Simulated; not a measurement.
# Tl6SeI4 — I-127 NMR of the central transition

Cell: a measured structure from the Crystallography Open Database (COD), ions relaxed with PBE at fixed cell.

```cif
data_Tl6SeI4
_symmetry_space_group_name_H-M 'P4/mnc'
_symmetry_Int_Tables_number 128
_cell_length_a 9.1780
_cell_length_b 9.1780
_cell_length_c 9.6750
_cell_angle_alpha 90.000
_cell_angle_beta 90.000
_cell_angle_gamma 90.000
loop_
_atom_site_label
_atom_site_type_symbol
_atom_site_symmetry_multiplicity
_atom_site_Wyckoff_symbol
_atom_site_fract_x
_atom_site_fract_y
_atom_site_fract_z
Tl1 Tl 4 e 0.5000 0.5000 0.3072
Tl5 Tl 8 h 0.3902 0.1824 0.0000
Se Se 2 b 0.5000 0.5000 0.0000
I I 8 g 0.1632 0.3368 0.2500
```

One atom of each set is listed.

Method: Kohn–Sham DFT, PBE, plane waves and PAW, scalar-relativistic, 420 eV cutoff, Γ-centred 3×3×3 k-points, Fermi–Dirac smearing 0.02 eV.

I-127 has I = 5/2 and Q = -688.2 mb (Pyykkö 2018); at 23.5 T its Larmor frequency is ν₀ = 201.6 MHz (from the bare nuclear moment; shielding lowers the observed one by a per cent or two). Only the quadrupole interaction is simulated: positions count from each site's isotropic chemical shift, and shift anisotropy, dipolar and J coupling are left out.

(1) What does the I-127 spectrum (static powder) show for each site?

Results:

(1) 

```json
{"site": "I", "first shell": "8 Tl at 3.48–4.02 Å", "C_Q (MHz)": "-86.6", "η": "0.45", "P_Q (MHz)": "89.5", "δ_QIS (ppm)": "-1183", "breadth (kHz)": "1636"}
```

δ_QIS = −(ν_Q²/30ν₀²)[I(I+1) − 3/4](1 + η²/3) × 10⁶ ppm with ν_Q = 3|C_Q|/[2I(2I−1)]; it falls as 1/B₀² in ppm, and the breadth as 1/B₀ in kHz.

Without spin–orbit coupling the gradients at and beside I and Tl can be off by some per cent, at some sites by more.

Run time: a run of the calculation behind this (22 atoms in its input) took 99 s of wall time on one thread of Intel Xeon Platinum 8488C (Sapphire Rapids). The command was `dft run input.yaml --threads 1 --pin off --max-ram 3072MiB --backend cpu --events-out ev --progress --plain --runs-dir out`. The host was shared, and the program was a development build.
